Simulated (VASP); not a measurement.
SnS:

```xyz
2
Lattice="0.0000 2.9000 2.9000 2.9000 0.0000 2.9000 2.9000 2.9000 0.0000" Properties=species:S:1:pos:R:3 pbc="T T T"
Sn    2.9000    2.9000    2.9000
S     0.0000    0.0000    0.0000
```

Measurements of this composition are mostly on another form, of space group No. 62.

```yaml
Program: VASP 6.6.1
Task: single point
Functional: PBE
Potentials_or_basis: VASP PAW PBE potentials, release 64 (Sn_d, S)
Cutoff: 520 eV
k_mesh: 8 × 8 × 8
Occupations: fermi-dirac, width 0.05 eV
Spin: no spin polarisation
```

On this cell: pressure 1.2 GPa; largest force zero by symmetry; band gap on the k mesh 0.63 eV, direct.

The same run follows on a disturbed copy (atoms moved at random, drawn with an rms of 0.05 Å):

```xyz
2
Lattice="0.0000 2.9000 2.9000 2.9000 0.0000 2.9000 2.9000 2.9000 0.0000" Properties=species:S:1:pos:R:3 pbc="T T T"
Sn    2.9075    2.9199    2.9292
S     0.0324   -0.0128    0.0236
```

Question: What does the disturbed cell give?

Answer: The energy moves by +0.0 meV/atom; pressure 1.3 GPa; largest force 0.005 eV/Å; band gap on the k mesh 0.63 eV, direct.

Forces in eV/Å, atoms in the order of the input:
```
Sn   0.003 -0.004 -0.001
S   -0.003  0.004  0.001
```

Caveats: spin-orbit coupling is left out, which moves the levels of the heavy elements.

A k mesh can miss the band edges.

Run times: of two timed runs behind this (PBE single point; inputs of 2 atoms), the shorter took 11 s of wall time and the longer 2.6 min, on one MPI rank of Intel Xeon Platinum 8488C (Sapphire Rapids). Launch command: `mpirun -np 1 vasp_std > vasp.out`. The hosts were shared with other jobs, which can slow a run.
